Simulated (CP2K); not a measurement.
MnRh: single point with PBE

MnRh:

```
Rh Mn
1.0
     3.04400    0.00000    0.00000
     0.00000    3.04400    0.00000
     0.00000    0.00000    3.04400
Rh Mn
1 1
Direct
  0.51724 0.48906 0.51121
  0.99562 0.98438 0.01042
```

The cell isn't the ideal one: atoms moved at random, drawn with an rms of 0.05 Å.

| Property | Result |
| --- | --- |
| Program | CP2K 2026.2 |
| Task | single point |
| Functional | PBE |
| Potentials or basis | POTENTIAL_UZH Rh GTH-PBE-q17; GTH_POTENTIALS Mn GTH-PBE-q15; TZVP-MOLOPT-PBE-GTH, TZVP-MOLOPT-SR-GTH basis |
| Density cutoff | 6803 eV |
| k mesh | 9 × 9 × 9 |
| Occupations | fermi-dirac, width 0.05 eV |
| Spin | collinear spin, ferromagnetic start |
| Starting moments | [0.6, 4.0] μB |

The pressure is -0.1 GPa and the largest force is 0.429 eV/Å. The net moment is 4.09 μB per cell, the absolute moment is 4.17 μB per cell and the site moments are Rh +0.18; Mn +3.91 μB. The mulliken charges are Rh -0.23; Mn +0.23 e. The hirshfeld charges are Rh +0.06; Mn -0.06 e.

Forces in eV/Å, atoms in the order of the input:
```
Rh  -0.419 -0.092 -0.015
Mn   0.381  0.130  0.023
```

Stress tensor (GPa, compression positive):
```
-0.30  0.08  0.01
 0.08  0.02  0.00
 0.01  0.00  0.06
```

Run time: 3.5 min on 1 thread of AMD EPYC 9R45 96-Core Processor (Zen 5), on a shared host, peak memory 0.85 GiB.

Caveat: Mulliken charges move with the basis; the basis of atomic orbitals isn't converged, which shifts pressures, moduli and gaps.
